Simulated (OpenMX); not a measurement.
NbRu:

```xyz
2
Lattice="3.1840 0.0000 0.0000 0.0000 3.1840 0.0000 0.0000 0.0000 3.1840" Properties=species:S:1:pos:R:3 pbc="T T T"
Ru    1.5920    1.5920    1.5920
Nb    0.0000    0.0000    0.0000
```

```yaml
Program: OpenMX 3.8.5
Task: single point
Functional: PBE
Potentials_or_basis: OpenMX 2013 PBE set, Ru7.0-s3p2d2, Nb7.0-s3p2d2, grid cutoff 400 Ry
k_mesh: 9 × 9 × 9
Occupations: fermi-dirac, width 0.05 eV
Spin: no spin polarisation
```

On this cell: pressure 2.2 GPa; largest force zero by symmetry; band gap on the k mesh none (metal or under the smearing width).

The same run follows on a disturbed copy (atoms moved at random, drawn with an rms of 0.05 Å):

```xyz
2
Lattice="3.1840 0.0000 0.0000 0.0000 3.1840 0.0000 0.0000 0.0000 3.1840" Properties=species:S:1:pos:R:3 pbc="T T T"
Ru    1.6034    1.6182    1.6221
Nb    0.0270   -0.0003    0.0030
```

Problem. What changes?

Solution. The energy (extrapolated to zero smearing) moves by +1.7 meV/atom; pressure 2.4 GPa; largest force 0.169 eV/Å; band gap on the k mesh none (metal or under the smearing width).

Forces in eV/Å, atoms in the order of the input:
```
Ru   0.069 -0.107 -0.111
Nb  -0.061  0.107  0.115
```

Caveats: the basis of atomic orbitals isn't converged, which shifts pressures, moduli and gaps.

Time and hardware: of two timed runs behind this (PBE single point; inputs of 2 atoms), the shorter needed 2.1 min of wall time and the longer 2.4 min, on one thread of Arm Neoverse V1. Launch command: `openmx NbRu.dat -nt 1 > NbRu.std`. The hosts were shared with other jobs.
